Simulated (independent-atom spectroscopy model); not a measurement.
Data sheet for LiAsSe₂ from an independent-atom model

Density 4.579 g/cm³ (from a cell in the Crystallography Open Database); formula mass 240 g/mol; mass fractions Li 2.9 %, As 31.2 %, Se 65.9 %.

**Microprobe k-ratios.** k-ratios are calculated against notional pure-element standards by Monte Carlo with 8000 tracks; absorption is included, secondary fluorescence is not, and H to Be give no line.

Beam 15 keV at normal incidence, take-off angle 52.5°.

```
 line  mass share (%)  k-ratio  k / mass fraction  escaping fraction  mean depth (nm)
As Lα            31.2    0.309               0.99               0.77              400
Se Lα            65.9    0.487               0.74               0.59              400
```

**Electron backscattering and penetration.** Monte Carlo simulation with 6000 electron tracks, free-atom Dirac elastic cross sections and the Joy-Luo stopping power; no straggling, secondaries or channelling.

Beam tilt 0° from the normal.

```csv
beam (keV),backscatter coefficient,mean exit energy / beam energy,depth holding 99 % of tracks (nm),median deposition depth (nm),radius holding 90 % of exits (nm)
20,0.32,0.70,2100,640,1200
30,0.32,0.70,4000,1300,2400
50,0.31,0.70,9600,3000,5500
```

Cost: of two timed runs behind this (inputs of 8 atoms), the shorter took 0.68 s of wall time and the longer 3.2 s, on one thread of Intel Xeon at 2.6 GHz (Ice Lake). The hosts were shared, so the times are rough.
